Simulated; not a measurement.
Ba₃CdGe₂O₈, space group P-3m1, a conversion between chain and input file

Computed with an electronic-structure code, Python API.

Notebook, run cell by cell (the value of a cell's last expression is shown):

**Cell 1**
```python
from pathlib import Path

import dft as az
```

**Cell 2**
```python
crystal = (
    az.Lattice.from_parameters(5.872021, 5.872021, 7.533527, alpha=90.0, beta=90.0, gamma=120.0)
    .atom("Ba", [1 / 3, 2 / 3, 0.65758])
    .atom("Ba", [2 / 3, 1 / 3, 0.34242])
    .atom("Ba", [0.0, 0.0, 0.0])
    .atom("Cd", [0.0, 0.0, 0.5])
    .atom("Ge", [1 / 3, 2 / 3, 0.21468])
    .atom("Ge", [2 / 3, 1 / 3, 0.78532])
    .atom("O", [1 / 3, 2 / 3, 0.98636])
    .atom("O", [2 / 3, 1 / 3, 0.01364])
    .atom("O", [0.17308, 0.82692, 0.30738])
    .atom("O", [0.82692, 0.17308, 0.69262])
    .atom("O", [0.17308, 0.34617, 0.30738])
    .atom("O", [0.82692, 0.65383, 0.69262])
    .atom("O", [0.65383, 0.82692, 0.30738])
    .atom("O", [0.34617, 0.17308, 0.69262])
)
```

**Cell 3**
```python
[site.symbol for site in crystal.resolved().sites]
```
Output:
```text
['Ba', 'Ba', 'Ba', 'Cd', 'Ge', 'Ge', 'O', 'O', 'O', 'O', 'O', 'O', 'O', 'O']
```

**Cell 4**
```python
calc = (
    crystal.calculation()
    .functional(az.Functional.R2SCAN, dispersion="d3bj")
    .pseudopotentials("paw")
    .kpoints(4, 4, 3)
    .occupations(az.OccupationsMethod.GAUSSIAN, width=0.2)
    .scf(extra_bands=12)
    .phonons("dfpt", mesh=2)
)
Path("written.yaml").write_text(calc.to_yaml())
back = az.Calculation.from_yaml("written.yaml")
print(back.to_python())
print("same input:", back.to_yaml() == calc.to_yaml())
```
Output:
```text
(
    az.Lattice.from_parameters(5.872021, 5.872021, 7.533527, alpha=90.0, beta=90.0, gamma=120.0)
    .atom("Ba", (0.3333333333333333, 0.6666666666666666, 0.65758))
    .atom("Ba", (0.6666666666666666, 0.3333333333333333, 0.34242))
    .atom("Ba", (0.0, 0.0, 0.0))
    .atom("Cd", (0.0, 0.0, 0.5))
    .atom("Ge", (0.3333333333333333, 0.6666666666666666, 0.21468))
    .atom("Ge", (0.6666666666666666, 0.3333333333333333, 0.78532))
    .atom("O", (0.3333333333333333, 0.6666666666666666, 0.98636))
    .atom("O", (0.6666666666666666, 0.3333333333333333, 0.01364))
    .atom("O", (0.17308, 0.82692, 0.30738))
    .atom("O", (0.82692, 0.17308, 0.69262))
    .atom("O", (0.17308, 0.34617, 0.30738))
    .atom("O", (0.82692, 0.65383, 0.69262))
    .atom("O", (0.65383, 0.82692, 0.30738))
    .atom("O", (0.34617, 0.17308, 0.69262))
    .calculation()
    .kpoints(4, 4, 3)
    .functional("r2scan", dispersion="d3bj")
    .pseudopotentials(kind="paw")
    .scf(extra_bands=12)
    .occupations(method="gaussian", width=0.2)
    .phonons(method="dfpt", mesh=(2, 2, 2))
)

same input: True
```

File `written.yaml` afterwards:
```yaml
crystal:
  lattice:
    a: 5.872021
    b: 5.872021
    c: 7.533527
    alpha: 90.0
    beta: 90.0
    gamma: 120.0
  atoms:
    - { symbol: Ba, position: [0.3333333333333333, 0.6666666666666666, 0.65758] }
    - { symbol: Ba, position: [0.6666666666666666, 0.3333333333333333, 0.34242] }
    - { symbol: Ba, position: [0.0, 0.0, 0.0] }
    - { symbol: Cd, position: [0.0, 0.0, 0.5] }
    - { symbol: Ge, position: [0.3333333333333333, 0.6666666666666666, 0.21468] }
    - { symbol: Ge, position: [0.6666666666666666, 0.3333333333333333, 0.78532] }
    - { symbol: O, position: [0.3333333333333333, 0.6666666666666666, 0.98636] }
    - { symbol: O, position: [0.6666666666666666, 0.3333333333333333, 0.01364] }
    - { symbol: O, position: [0.17308, 0.82692, 0.30738] }
    - { symbol: O, position: [0.82692, 0.17308, 0.69262] }
    - { symbol: O, position: [0.17308, 0.34617, 0.30738] }
    - { symbol: O, position: [0.82692, 0.65383, 0.69262] }
    - { symbol: O, position: [0.65383, 0.82692, 0.30738] }
    - { symbol: O, position: [0.34617, 0.17308, 0.69262] }
kpoints:
  mp_grid:
    grid: [4, 4, 3]
hamiltonian:
  xc: r2scan
  dispersion: d3bj
  pseudopotentials:
    kind: paw
scf:
  n_extra_bands: 12
  occupations:
    method: gaussian
    width: 0.2
phonons:
  method: dfpt
  qmesh: [2, 2, 2]
```

The input is only written out: it wasn't run, and its settings aren't tested. The structure comes from a database and needn't be a stable phase.

Time and hardware: the run behind this (14 atoms in its input) took 0.5 s on one thread of Arm Neoverse V1. The host was shared, so the time is rough. The program was a development build.
